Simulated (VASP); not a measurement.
Write the native input for VASP 6.6.1 that does the following.

```yaml
Task: single point
Functional: PBE
Potentials_or_basis: VASP PAW PBE potentials, release 64 (Nb_sv, H)
Cutoff: 520 eV
k_mesh: 16 × 16 × 16
Occupations: gaussian, width 0.1 eV
Spin: no spin polarisation
Dipole_correction: no
Further_INCAR_settings: ALGO = Normal; EDIFF = 1e-06; NBANDS = 14
```

The structure of NbH2 lies in POSCAR:

```
NbH2
1.0
    0.0000000000      2.2799277287      2.2799277287
    2.2799277287      0.0000000000      2.2799277287
    2.2799277287      2.2799277287      0.0000000000
Nb H
1 2
Direct
    0.0000000000      0.0000000000      0.0000000000
    0.2500000000      0.2500000000      0.2500000000
    0.7500000000      0.7500000000      0.7500000000
```

The input as run:

INCAR

```
SYSTEM = NbH2
ALGO     = Normal         ! electronic algorithm
EDIFF    = 1E-6           ! SCF threshold, eV
ENCUT    = 520            ! plane-wave cutoff, eV
GGA      = PE             ! functional
ISIF     = 2              ! what is computed and relaxed
ISMEAR   = 0              ! smearing method
LASPH    = .True.         ! aspherical terms in the spheres
LCHARG   = .False.        ! write CHGCAR
LREAL    = .False.        ! projectors in reciprocal space
LWAVE    = .False.        ! write WAVECAR
NBANDS   = 14             ! bands
NELM     = 100            ! most SCF steps
PREC     = Accurate       ! precision mode
SIGMA    = 0.1            ! smearing width, eV
```

KPOINTS

```
k-points
0
Gamma
  16 16 16
  0 0 0
```

Potentials or basis: VASP PAW PBE potentials, release 64 (Nb_sv, H).

The run is started by

```console
$ cat potpaw_PBE.64/Nb_sv/POTCAR potpaw_PBE.64/H/POTCAR > POTCAR
$ mpirun -np 1 vasp_std > vasp.out
```

It gave:

```json
{"Pressure": "-0.5 GPa", "Band gap on the k mesh": "none (metal or under the smearing width)"}
```

Run time: 21 s on 1 thread of Intel(R) Xeon(R) Platinum 8488C (Sapphire Rapids) (shared host), peak memory 0.17 GiB.
